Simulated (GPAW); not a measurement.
TaSe2, 3 atoms in the cell. Symmetry: P-3m1, No. 164, trigonal system. Conventional cell: a = 3.510 Å, b = 3.510 Å, c = 6.600 Å, α = 90.00°, β = 90.00°, γ = 120.00°. Ta (site symmetry -3m) has 6 Se at 2.60 Å as nearest neighbours. Se (site symmetry 3m) is surrounded by 3 Ta at 2.60 Å. The cell is a database's computed one.

- Program: GPAW 26.7.0
- Task: band structure
- Functional: PBEsol
- Potentials or basis: PAW data sets generated in the run's folder for this functional
- Cutoff: 600 eV
- Basis: pw
- k mesh: 9 × 9 × 4
- Occupations: fermi-dirac, width 0.05 eV
- Spin: no spin polarisation
- Maxiter: 150
- Band path: GMKGALHA,LM,KH
- Band points: 60

Potentials or basis: PAW data sets generated in the run's folder for this functional, pw.

Run with:

```sh
$ gpaw-setup -f PBEsol Se Ta
$ OMP_NUM_THREADS=1 python run.py
```

Hardware: 1 thread of Intel(R) Xeon(R) Platinum 8375C CPU @ 2.90GHz (Ice Lake), with other jobs on the host.

Estimate the wall time of this run.

Run time: 71 s on 1 thread of Intel(R) Xeon(R) Platinum 8375C CPU @ 2.90GHz (Ice Lake), with other jobs on the host, peak memory 0.36 GiB. Counts: scf iterations 15, plane waves 2370, bands 25, k points 43.
